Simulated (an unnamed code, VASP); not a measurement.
# InAs in two plane-wave programs, part 3 of 3

Wanted: the spread between two codes on one cell, functional and k mesh. The structure shown is the start of the unnamed-code relaxation below; VASP solves that cell, so the two are compared at the walk's first step.

VASP 6.6.1 and the unnamed code.

So far: The starting structure; the unnamed code: relaxation, r2SCAN; VASP: single point, r2SCAN, start cell.

## Step 3: VASP: single point, r2SCAN, start cell (continued)

Level of this step: r2SCAN; plane waves and PAW (As, In_d) (VASP).

Numbers of over 12 decimals in the logs are rounded to 6 here.

OUTCAR, selected parts (step 3):

```text
ion  position               nearest neighbor table
   1  0.753  0.753  0.753-   2 2.58   2 2.58   2 2.58   2 2.63
   2  0.997  0.997  0.997-   1 2.58   1 2.58   1 2.58   1 2.63

  LATTYP: Found a trigonal (rhomboedric) cell.
 ALAT       =     4.3158416502
 COS(alpha) =     0.5384606035

 Subroutine GETGRP returns: Found  6 space group operations
 (whereof  6 operations were pure point group operations)

The static configuration has the point symmetry C_3v.

   k-points           NKPTS =   1728   k-points in BZ     NKDIM =   1728   number of bands    NBANDS=     15

   dimension x,y,z NGX =    30 NGY =   30 NGZ =   30
   dimension x,y,z NGXF=    60 NGYF=   60 NGZF=   60

   ENCUT  =  440.0 eV  32.34 Ry    5.69 a.u.   7.38  7.38  7.38*2*pi/ulx,y,z

   NELECT =      18.0000    total number of electrons

 k-points in reciprocal lattice and weights: Points of the shifted mesh
   0.04166667  0.04166667  0.04166667       0.001
   0.04166667  0.04166667  0.12500000       0.001
   0.04166667  0.04166667  0.20833333       0.001
   0.04166667  0.04166667  0.29166667       0.001
   0.04166667  0.04166667  0.37500000       0.001
   0.04166667  0.04166667  0.45833333       0.001
   0.04166667  0.04166667  0.54166667       0.001
   0.04166667  0.04166667  0.62500000       0.001
   0.04166667  0.04166667  0.70833333       0.001
[...]
0.95833333  0.95833333  0.87500000       0.001
   0.95833333  0.95833333  0.95833333       0.001

 average (electrostatic) potential at core
       1 -53.8261       2-101.9007

 E-fermi :   5.0551

 k-point     1 :       0.0417    0.0417    0.0417
  band No.  band energies     occupation
    ...
      5     -10.1388      2.00000
      6      -7.8864      2.00000
      7       3.8739      2.00000
      8       4.7459      2.00000
      9       4.7459      2.00000
     10       5.3643      0.00000
     11       8.6150      0.00000
     12       9.1744      0.00000
     13       9.1744      0.00000
     14      12.9731      0.00000
    ...

 k-point     2 :       0.0417    0.0417    0.1250
  band No.  band energies     occupation
    ...
      5     -10.1385      2.00000
      6      -7.7780      2.00000
      7       3.1447      2.00000
      8       4.2077      2.00000
      9       4.6804      2.00000
     10       6.0828      0.00000
     11       8.8295      0.00000
     12       9.2630      0.00000
     13       9.3078      0.00000
     14      13.5005      0.00000
    ...

 k-point     3 :       0.0417    0.0417    0.2083
  band No.  band energies     occupation
    ...
      5     -10.1387      2.00000
      6      -7.5133      2.00000
      7       1.9742      2.00000
      8       3.7556      2.00000
      9       4.4424      2.00000
     10       6.4325      0.00000
     11       9.3516      0.00000
     12       9.5245      0.00000
     13       9.6708      0.00000
     14      13.4848      0.00000
    ...

  Total        1.4439822      1.4439822      1.4439822     -0.6310207     -0.6310207     -0.6310207
  in kB       43.2670351     43.2670351     43.2670351    -18.9077077    -18.9077077    -18.9077077
  external PRESSURE =      43.2670351 kB  Pullay stress =       0.0000000 kB

  energy-cutoff  :      440.00
  volume of cell :       53.47
      direct lattice vectors                 reciprocal lattice vectors
     0.118569000  3.050609000  3.050609000    -0.173780575  0.167278892  0.167278892
     3.050609000  0.118569000  3.050609000     0.167278892 -0.173780575  0.167278892
     3.050609000  3.050609000  0.118569000     0.167278892  0.167278892 -0.173780575

 POSITION                                       TOTAL-FORCE (eV/Angst)
 -----------------------------------------------------------------------------------
      4.68182      4.68182      4.68182         0.073286      0.073286      0.073286
      6.20280      6.20280      6.20280        -0.073286     -0.073286     -0.073286
 -----------------------------------------------------------------------------------
    total drift:                                0.000015      0.000015      0.000015

  FREE ENERGIE OF THE ION-ELECTRON SYSTEM (eV)
  ---------------------------------------------------
  free  energy   TOTEN  =       -37.9828912839 eV

  energy  without entropy=      -37.9828912839  energy(sigma->0) =      -37.98289128

 total charge
# of ion       s       p       d       tot
------------------------------------------
    1        1.211   1.642   0.025   2.878
    2        0.837   0.796   9.897  11.529
--------------------------------------------------
tot          2.048   2.438   9.921  14.407

[... 3 further parts left out ...]
```

The PAW data sets were made with PBE, which is usual practice but a small mismatch for other functionals.

## Step 4: Side by side

Known differences besides the potentials themselves: VASP keeps PBE cores, the unnamed code makes them for the functional; the data sets hold 28 valence electrons in the unnamed code (on its PAW soft_1 files) and 18 in VASP; the cutoff is 500 eV in the unnamed code and 440 eV in VASP. Total energies have different zeros and are not compared.

Forces (eV/Å; atoms numbered as in POSCAR):

```csv
atom,"unnamed code x, y, z","VASP x, y, z"
As1,"0.073, 0.073, 0.073","0.073, 0.073, 0.073"
In2,"-0.073, -0.073, -0.073","-0.073, -0.073, -0.073"
```

The forces differ by 0.2 meV/Å r.m.s., which is 0.3 % of the r.m.s. force of 0.073 eV/Å (both taken over all components).

## Step 5: Summary of results

```yaml
r_m_s_force_difference_single_point_r2scan_start_cell: 0.19 meV/Å
```

In words: The r.m.s. force difference is 0.19 meV/Å (single point, r2SCAN, start cell), within the 12 meV/Å picked in this series as the mark of a large difference. The data sets hold unlike numbers of valence electrons (28 in the unnamed code and 18 in VASP), so part of the differences may come from the potentials. How closely two codes agree says nothing of how well the functional describes the real material.

Run times and hardware (r2SCAN, InAs, 2 atoms, k-mesh 12×12×12), on shared hosts:

| program | run | cutoff | hardware | wall time |
| --- | --- | --- | --- | --- |
| VASP | SCF | 440 eV | 2 MPI ranks of Intel Xeon Platinum 8488C (Sapphire Rapids) | not given |
| unnamed code | cell relaxation | 500 eV | 4 threads of Arm Neoverse V2 | 42 s |

[Lines on the potential files, build, host, timing and source positions are cut from VASP's logs without a mark.]

[Logs are printed without paths, hosts, clocks, repeated set-up lines and the standing remarks that a program may print on its own settings, such as how far it seeks lower states.]

[Hosts, paths, dates, database ids (printed as entryN), source tags and the programs' standing remarks are cut or masked in the printed files.]

[VASP runs that did not converge can be left out without a line of their own.]
